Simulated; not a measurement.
Working through an equation of state with a fit of GaAs, space group Imm2

With the program, Python API.

At the Python prompt:
```pycon
>>> import dft as az
>>> import numpy as np
>>> from pymatgen.analysis.eos import EOS
>>> VECTORS = np.array([
...     [-2.47805, 2.6317, 1.48483],
...     [2.47805, -2.6317, 1.48483],
...     [2.47805, 2.6317, -1.48483],
... ])
>>> SITES = [
...     ("Ga", (0.60206, 0.10206, 0.5)),
...     ("As", (0.95242, 0.95242, 0.0)),
... ]
>>> def make_crystal(cell):
...     crystal = az.Crystal(lattice=az.Lattice.of(cell))
...     for symbol, position in SITES:
...         crystal = crystal.atom(symbol, position)
...     return crystal
...
>>> # scale the volume, keep shape and fractions
>>> volumes, energies = [], []
>>> for scale in np.linspace(0.88, 1.12, 7):
...     cell = VECTORS * scale ** (1 / 3)
...     calculation = (
...         make_crystal(cell).calculation()
...         .mixing("anderson", preconditioner="none")
...         .functional("r2scan", dispersion="d3bjatm")
...         .occupations("fermi_dirac", width=0.05)
...         .scf(tolerance=1e-07)
...         .basis(56 * az.Ry)
...         .kpoints(7, 7, 7)
...     )
...     data = calculation.run().report
...     volumes.append(abs(np.linalg.det(cell)) / len(SITES))
...     energies.append(data["free_energy_ev"] / len(SITES))
...     print(f"V = {volumes[-1]:8.4f} A^3/atom  F = {energies[-1]:.5f} eV/atom")
...
V =  17.0426 A^3/atom  F = -4327.53753 eV/atom
V =  17.8173 A^3/atom  F = -4327.56364 eV/atom
V =  18.5919 A^3/atom  F = -4327.56946 eV/atom
V =  19.3666 A^3/atom  F = -4327.55929 eV/atom
V =  20.1413 A^3/atom  F = -4327.53658 eV/atom
V =  20.9159 A^3/atom  F = -4327.50409 eV/atom
V =  21.6906 A^3/atom  F = -4327.46403 eV/atom
>>> for form in ["vinet"]:
...     fit = EOS(eos_name=form).fit(volumes, energies)
...     print(f"{form:18s} V0 {fit.v0:8.4f} A^3/atom  B0 {fit.b0_GPa:7.1f} GPa  B1 {fit.b1:5.2f}")
...
vinet              V0  18.4575 A^3/atom  B0    81.7 GPa  B1  4.72
```

A third-order Birch-Murnaghan fit through the 7 points (the script's own form differs a little) has its minimum at 18.46 Å³ an atom, 4.7 % below the typed cell, with a bulk modulus of 82 GPa and dB/dP = 4.8. From that minimum the energy rises by 32.2 meV an atom on the compressed side and 105.7 meV on the expanded side.

What to keep in mind:
- The settings weren't tested for convergence.
- Shape and fractional positions are held along the curve, so the bulk modulus is an upper value where they are free to relax.
- Dispersion corrections can be off by several per cent in the lattices of metals, and by several GPa in the pressure at a fixed cell.
- For a metal this k-point mesh is coarse: on a finer one energies can move by several to tens of meV an atom and pressures by half a GPa or more, differences at one mesh by less.
- The structure comes from a database of computed cells and needn't be a stable or known phase.
- It ran for 120 s on 1 thread of Arm Neoverse V2, on a shared host, peak memory 0.79 GiB.
